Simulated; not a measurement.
InAg₃: do energies and stresses tell the same story?

Method: DFT PBE, scalar-relativistic, plane waves, PAW.

Plane waves to 420 eV, a k mesh through Γ of 10×10×10 on the computed 4-atom cell and Gaussian smearing (0.10 eV); no spin polarisation.

Relaxed cell: Pm-3m, a = 4.235 Å, b = 4.235 Å, c = 4.235 Å, α = 90.00°, β = 90.00°, γ = 90.00°, 4 atoms in the primitive cell. Whether it is the stable form of this composition wasn't checked.

Energies at zero smearing and pressures from the stress tensor, at volumes with shape and atoms relaxed:
| V (Å³/atom) | E − E(first) (meV/atom) | P (GPa) |
| --- | --- | --- |
| 16.709 | 0.00 | 14.71 |
| 17.279 | -43.22 | 9.79 |
| 17.849 | -70.56 | 5.80 |
| 18.418 | -85.21 | 2.59 |
| 18.988 | -89.61 | 0.00 |
| 19.558 | -85.69 | -2.14 |
| 20.127 | -74.78 | -3.91 |
| 20.887 | -51.52 | -5.77 |

Check P = −dE/dV between neighbouring volumes, and get the bulk modulus from the pressures alone.

With 1 eV/Å³ = 160.2 GPa:
```json
{"middle V (Å³/atom)": "16.994", "−ΔE/ΔV (GPa)": "12.156", "mean P (GPa)": "12.250"}
{"middle V (Å³/atom)": "17.564", "−ΔE/ΔV (GPa)": "7.691", "mean P (GPa)": "7.792"}
{"middle V (Å³/atom)": "18.133", "−ΔE/ΔV (GPa)": "4.118", "mean P (GPa)": "4.196"}
{"middle V (Å³/atom)": "18.703", "−ΔE/ΔV (GPa)": "1.238", "mean P (GPa)": "1.296"}
{"middle V (Å³/atom)": "19.273", "−ΔE/ΔV (GPa)": "-1.101", "mean P (GPa)": "-1.072"}
{"middle V (Å³/atom)": "19.842", "−ΔE/ΔV (GPa)": "-3.069", "mean P (GPa)": "-3.029"}
{"middle V (Å³/atom)": "20.507", "−ΔE/ΔV (GPa)": "-4.906", "mean P (GPa)": "-4.842"}
```

The two differ by 0.10 GPa at most. The mean of two end pressures misses the average over a step by about ΔV² P″/12, up to 0.09 GPa here; with that taken off 0.03 GPa remains. The stress is the derivative of the free energy, not of the energy at zero smearing, and with free energies 0.01 GPa remains. Around V = 18.988 Å³/atom, the two neighbours give B = −V ΔP/ΔV = 18.988 × 4.74 / 1.139 = 78.9 GPa, against B0 = 79.2 GPa from the Birch–Murnaghan fit of the energies.

Wall times with 4 atoms in the input, where recorded: PBE single point (8 runs), 5.6 to 32 s each; PBE cell relaxation, 51 s. They ran on one thread (processor not recorded). Each time covers all that its run computed. The program was a development build.
